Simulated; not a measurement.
**SnS$_{2}$: one atom moved along a line**

The calculation used an electronic-structure code, DFT PBE+D3(BJ), scalar-relativistic, plane waves, PAW. Settings: plane waves to 420 eV, k-mesh 6×6×6 (Γ-centred), Gaussian smearing 0.05 eV. No spin polarisation. Energies are free energies at this smearing, counted from the undisturbed cell; pressure is positive in compression.

Zero of the scan (relaxed at this level):

```xyz
12
Lattice="-3.6697 0.0000 5.7999 -3.6697 0.0000 -5.7999 3.6697 -6.3562 0.0000" Properties=species:S:1:pos:R:3 pbc="T T T"
Sn   -1.8349   -3.1781    0.0000
Sn   -3.6697    0.0000    0.0000
Sn    1.8349   -3.1781    0.0000
Sn    0.0000    0.0000    0.0000
S     0.0000   -2.1187    1.4781
S     1.8349   -5.2968    1.4781
S    -3.6697   -2.1187    1.4781
S    -1.8349   -5.2968    1.4781
S    -5.5046   -1.0594   -1.4781
S    -3.6697   -4.2375   -1.4781
S    -1.8349   -1.0594   -1.4781
S     0.0000   -4.2375   -1.4781
```

Atom 1 (Sn) is moved by x along the Cartesian unit vector (1.000, 0.000, 0.000); the cell and all other atoms stay fixed.

```csv
x (Å),ΔE (meV/cell),force along x on the moved atoms (eV/Å),pressure (GPa),gap on the mesh (eV)
-0.1000,56.3,1.13,0.1,1.22
-0.0500,14.0,0.56,0.0,1.24
0.0000,0.0,0.00,0.0,1.24
0.0750,31.6,-0.84,0.1,1.23
```

Cost: 4 runs of about 5.5 core-minutes in all, on Intel Xeon Platinum 8259CL (Skylake/Cascade Lake) (shared hosts).